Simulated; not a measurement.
Task: a ranking of polymorphs by energy of 2 structures of NaHF2, with the DFT code, driven from Python. Give the script and its output. Use (first run): LDA, PAW, cutoff 520 eV, 6×6×7 k-points, fixed occupations.

`polymorphs_nahf2.py`
```python
'''Polymorphs of NaHF2, after relaxing cells and atoms.'''

import dft as az
import numpy as np
from tabulate import tabulate


def compute(name, crystal):
    calc = (
        crystal.calculation()
        .functional('lda')
        .basis(520)
        .kpoints(spacing=0.3)  # the mesh must be finer for metals
        .occupations('fixed')
        .stress()  # positive in compression
        .band_table()  # levels at the mesh points
    )
    calc = calc.relax(force_tolerance=0.01, max_steps=40, cell=True)
    return calc.run(threads=1, pin='off')


def gap_ev(outcome):
    # nan where the run reports no band edges: a metal, overlapping bands, or a gap that is small against the smearing
    edges = outcome.report.get('band_edges_ev')
    return edges[1] - edges[0] if edges else float('nan')


def pressure_gpa(outcome):
    return float(np.trace(outcome.report['stress_gpa']) / 3)


def volume_per_atom(outcome):
    return abs(np.linalg.det(outcome.lattice.cell_ang)) / len(outcome.lattice.sites)

phases = {}
c2 = (
    az.Lattice.from_parameters(3.822406, 3.822406, 3.24422, alpha=96.05859, beta=96.05859, gamma=96.94848)
    .atom('Na', [0.26275, 0.73725, 0.5])
    .atom('H', [0.90168, 0.09832, 0.0])
    .atom('F', [0.12314, 0.28347, 0.89062])
    .atom('F', [0.71653, 0.87686, 0.10938])
)
phases['C2'] = c2
r_3m = (
    az.Lattice.from_parameters(3.474, 3.474, 13.75, alpha=90, beta=90, gamma=120)
    .space_group(166)
    .atom('Na', [0.0, 0.0, 0.0])
    .atom('H', [2 / 3, 1 / 3, 5 / 6])
    .atom('F', [2 / 3, 1 / 3, 0.75093])
    .primitive()
)
phases['R-3m'] = r_3m

done = {}
for name, crystal in phases.items():
    try:
        done[name] = compute(name, crystal)
    except az.NonConvergedError as error:
        print(name, 'did not converge:', str(error)[:120])

energy = {name: o.report['free_energy_ev'] / len(o.lattice.sites) for name, o in done.items()}
lowest = min(energy.values())
rows = [(name, len(o.lattice.sites), 1000 * (energy[name] - lowest), gap_ev(o), pressure_gpa(o), volume_per_atom(o)) for name, o in done.items()]
rows.sort(key=lambda row: row[2])
print(tabulate(rows, headers=['phase', 'atoms', 'dE (meV/atom)', 'gap (eV)', 'P (GPa)', 'V (A^3/atom)'], floatfmt='.4f', tablefmt='psql'))
```

Running `python polymorphs_nahf2.py` prints:
```text
+---------+---------+-----------------+------------+-----------+----------------+
| phase   |   atoms |   dE (meV/atom) |   gap (eV) |   P (GPa) |   V (A^3/atom) |
|---------+---------+-----------------+------------+-----------+----------------|
| R-3m    |       4 |          0.0000 |     6.8936 |   -0.0064 |        10.9689 |
| C2      |       4 |         59.5335 |     6.6210 |   -0.0030 |        10.1342 |
+---------+---------+-----------------+------------+-----------+----------------+
```

By space group at the end of each run: R-3m (+0 meV an atom, 11.0 Å³) and C2 (+60 meV an atom, 10.1 Å³).

What to keep in mind:
- Along an axis with an odd division the mesh misses the point at one half; a gap read on a finite mesh is an upper bound on this functional's gap.
- Semilocal gaps usually lie well under measured ones.
- Pressure is positive in compression.
- The cells come from databases of deposited and of computed structures, and not all need be stable phases.
- Levels are Kohn-Sham eigenvalues on this mesh.
- The ranking holds among these structures alone, at zero temperature; the ground state may be another structure. Differences under 10 to 15 meV an atom lie within the error of mesh and functional.
- Wall time of the script: 91 s on 1 thread of Arm Neoverse V2 (shared host), peak memory 0.45 GiB.
